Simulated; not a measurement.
The cell below derives from a database structure.

Input and command of a plane-wave DFT calculation:

```yaml
crystal:
  lattice:
    - [4.3799542543, 2.9e-09, 0.0]
    - [-2.1899771297, 3.7931516502, 0.0]
    - [0.0, 0.0, 7.2152954221]
  atoms:
    - { symbol: Ga, position: [0.6666666667, 0.3333333333, 0.5003292383] }
    - { symbol: Ga, position: [0.3333333333, 0.6666666667, 0.0003292383] }
    - { symbol: Sb, position: [0.6666666667, 0.3333333333, 0.8745707417] }
    - { symbol: Sb, position: [0.3333333333, 0.6666666667, 0.3745707417] }
basis:
  ecutwfc: 420
kpoints:
  mp_grid: { grid: [12, 12, 8] }
hamiltonian:
  xc: pbe
scf:
  occupations: { method: fermi_dirac, width: 0.15 }
output:
  forces: true
  stress: true
  eigenvalues: true
relax:
  adjacent_minimum: "off"
  f_tol: 0.001
  max_steps: 60
  cell: { stress_tol: 0.01 }
```

```bash
dft run input.yaml --threads 1 --pin off --max-ram 2560MiB --backend cpu --events-out ev --progress --plain --runs-dir out
```

Processor: Intel(R) Xeon(R) Processor @ 2.70GHz, 1 thread, on a host shared with other jobs.

Task: Estimate time, memory and problem size.

Result: About 2.5 min, peak memory 0.6 GiB. It solves 35 bands at 95 k points (after reduction by symmetry) with about 2335 plane waves (on the last cell), in 27 SCF iterations over 4 ionic steps.
